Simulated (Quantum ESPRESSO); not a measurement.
Crystal: MnI2.

```
CELL_PARAMETERS angstrom
4.16000 0.00000 0.00000
-2.08000 3.60267 0.00000
0.00000 0.00000 6.82000
ATOMIC_POSITIONS crystal
I 0.66667 0.33333 0.75000
I 0.33333 0.66667 0.25000
Mn 0.00000 0.00000 0.00000
```

| Quantity | Value |
| --- | --- |
| Program | Quantum ESPRESSO 7.5 |
| Task | phonons |
| Functional | LDA |
| Potentials or basis | GBRV 1.5 LDA |
| Cutoff | 612 eV |
| Density cutoff | 4898 eV |
| k mesh | 4 × 4 × 2, shifted |
| Occupations | fermi-dirac, width 0.05 eV |
| Spin | collinear spin, ferromagnetic start |
| Starting moments | [0.0, 0.0, 4.0] μB |
| Form of the LDA correlation | PZ81 |
| Mixing beta | 0.3 |
| Most SCF iterations | 120 |
| SCF threshold | 6e-10 Ry |

The cell and the atoms were relaxed first, to 30.56 Å³/atom (a = 4.020 Å, b = 4.020 Å, c = 6.553 Å, α = 90.00°, β = 90.00°, γ = 120.00°), and the response was taken there.

The first run showed a gap, so the response started from a second, tighter run with fixed occupations.

Question: Which optical modes does the crystal have at the zone centre, and which show in infrared and Raman spectra?

Answer: The optical modes are Eg + Eu + A1g + A2u. Infrared active: Eu + A2u. Raman active: Eg + A1g.

Optical modes at Γ, degenerate ones joined, polar ones without the macroscopic field:
| cm⁻¹ | components | symmetry | active in | IR intensity, summed ((D/Å)²/amu) |
| --- | --- | --- | --- | --- |
| 68 | 2 | Eg | Raman | 0.00 |
| 113 | 2 | Eu | IR | 12.24 |
| 117 | 1 | A1g | Raman | 0.00 |
| 183 | 1 | A2u | IR | 0.99 |

Caveat: the k mesh is coarse (spacing up to 0.46 Å⁻¹), so the values aren't converged; the layers were relaxed without a dispersion term, so their spacing and the soft interlayer modes are unreliable.

Cost: the LDA phonon run behind this took 48 min (wall time) on one thread of Intel Xeon at 2.5 GHz (Skylake/Cascade Lake). The host was shared, so the time is rough.
